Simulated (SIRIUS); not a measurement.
Crystal: ZrN.

```
Zr N
1.0
     0.00000    2.30000    2.30000
     2.30000    0.00000    2.30000
     2.30000    2.30000    0.00000
Zr N
1 1
Direct
  0.50000 0.50000 0.50000
  0.00000 0.00000 0.00000
```

```yaml
Program: SIRIUS 7.10.0
Task: single point
Functional: PBE
Potentials_or_basis: PseudoDojo 0.4.1 PBE standard (scalar relativistic)
Cutoff: 1152 eV
Density_cutoff: 4606 eV
k_mesh: 10 × 10 × 10
Occupations: fermi-dirac, width 0.05 eV
Spin: no spin polarisation
```

On this cell: pressure -0.6 GPa; largest force zero by symmetry; band gap on the k mesh none (metal or under the smearing width).

The same run follows on a disturbed copy (atoms moved at random, drawn with an rms of 0.05 Å):

```
CELL_PARAMETERS angstrom
0.00000 2.30000 2.30000
2.30000 0.00000 2.30000
2.30000 2.30000 0.00000
ATOMIC_POSITIONS crystal
Zr 0.49908 0.50418 0.49783
N 0.00043 0.99544 0.00642
```

Task: What does the disturbed cell give?

Result: The energy (extrapolated to zero smearing) moves by +1.9 meV/atom; pressure -0.5 GPa; largest force 0.277 eV/Å; band gap on the k mesh none (metal or under the smearing width).

Forces in eV/Å, atoms in the order of the input:
```
Zr  -0.004  0.222 -0.166
N    0.004 -0.222  0.166
```

Stress tensor (GPa, compression positive):
```
-0.60  0.00  0.00
 0.00 -0.48  0.04
 0.00  0.04 -0.53
```

Cost: of two timed runs behind this (PBE single point; inputs of 2 atoms), the shorter took 86 s of wall time and the longer 6.7 min, on one thread of Arm Neoverse N1 or Arm Neoverse V2. The hosts were shared, so the times are rough.
